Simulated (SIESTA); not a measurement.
Crystal: ZrO2.

```
Zr O
1.0
     5.14870    0.00000    0.00000
     0.00000    5.20230    0.00000
    -0.84776    0.00000    5.25516
Zr O
4 8
Direct
  0.27620 0.46030 0.70900
  0.72380 0.96030 0.79100
  0.72380 0.53970 0.29100
  0.27620 0.03970 0.20900
  0.06940 0.16850 0.84630
  0.93060 0.66850 0.65370
  0.93060 0.83150 0.15370
  0.06940 0.33150 0.34630
  0.44900 0.74410 0.97920
  0.55100 0.24410 0.52080
  0.55100 0.25590 0.02080
  0.44900 0.75590 0.47920
```

Base run:

- Program: SIESTA 5.4.2
- Functional: AM05
- Potentials or basis: PseudoDojo 0.4 standard (PBEsol files)
- Basis: DZP (energy shift 0.003 Ry; two zetas on semicore shells)
- Grid cutoff: 800 Ry
- Energy shift: 0.003 Ry
- k mesh: 4 × 4 × 4
- Occupations: fermi-dirac, width 0.05 eV
- Spin: no spin polarisation

Its results: band gap on the k mesh 3.41 eV, indirect (least direct gap 3.49 eV); pressure 4.0 GPa; largest force 0.319 eV/Å.

Question: After a change of settings the same cell gave: band gap on the k mesh 3.37 eV, indirect (least direct gap 3.45 eV); pressure -1.3 GPa; largest force 0.292 eV/Å. Which change was it?
A. functional from AM05 to RPBE; potentials or basis from PseudoDojo 0.4 standard (PBEsol files) to PseudoDojo 0.4 standard (PBE files)
B. functional from AM05 to PW91; potentials or basis from PseudoDojo 0.4 standard (PBEsol files) to PseudoDojo 0.4 standard (PBE files)
C. functional from AM05 to LDA; potentials or basis from PseudoDojo 0.4 standard (PBEsol files) to PseudoDojo 0.4 standard (LDA files)
D. functional from AM05 to revPBE; potentials or basis from PseudoDojo 0.4 standard (PBEsol files) to PseudoDojo 0.4 standard (PBE files)

Answer: C.

Caveats: the basis of atomic orbitals isn't converged, which shifts pressures, moduli and gaps; the potentials were made for another functional, which shifts forces and pressure (some runs).

Runs at the PBE level aren't shown here.

Run times: 8 timed runs behind this (inputs of 12 atoms) needed 2.8 to 3.5 min of wall time each (median 3.1 min), on one thread of Intel Xeon 6975P-C (Granite Rapids). Among them: LDA single point, 2.9 min; PBEsol single point, 3 min; AM05 single point, 3 min; RPBE single point, 3.2 min; revPBE single point, 3.4 min; PW91 single point, 3.5 min. Each time covers all that its run computed. The hosts were shared, so the times are rough.
